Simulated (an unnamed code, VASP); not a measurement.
**AlGa2As3: VASP beside the unnamed code**

```xyz
6
Lattice="4.0592 0.0000 0.0000 -2.0296 3.5153 0.0000 0.0000 0.0000 9.9397" Properties=species:S:1:pos:R:3 pbc="T T T"
Al    0.0000    0.0000    0.0050
As    2.0296    1.1718    4.1417
As    0.0000    2.3436    0.8186
As    0.0000    0.0000    7.4620
Ga    0.0000    2.3436    3.3109
Ga    2.0296    1.1718    6.6260
```

Alike in both runs: functional PBE; k mesh 12 × 12 × 4; occupations gaussian, width 0.1 eV; no spin polarisation.

The unnamed code relaxed the structure, and its values are those at the end. VASP's run is a single point on that final structure, the one shown.

|  | VASP | unnamed code |
| --- | --- | --- |
| version | VASP 6.6.1 | unnamed code |
| potentials or method | VASP PAW PBE potentials, release 64 (Al, As, Ga_d) | scalar-relativistic, plane waves, PAW |
| plane-wave cutoff (eV) | 520 | 420 |
| valence electrons in the cell | 44 | 74 |

```csv
,VASP,unnamed code,unnamed code less VASP
gap on the k mesh at the Fermi level (eV),0.53,0.53,-0.002
least direct gap on the mesh (eV),0.53,0.53,-0.002
pressure (GPa),0.2,0.0,-0.16
```

With one functional, cell and mesh, what is left measures potentials, basis and numerics. The two sets of potentials don't hold the same shells in valence.

Cost of the runs:

- unnamed code: 157 s of wall time on 2 threads of an Arm Neoverse N1, started by `dft run input.yaml --threads 2 --pin off --max-ram 5120MiB --backend cpu --events-out ev --progress --plain --runs-dir out`.

Each time is that of a single run on a host shared with other jobs, which can slow it. The unnamed code's time covers its whole relaxation, of 4 steps. The unnamed code was a development build.
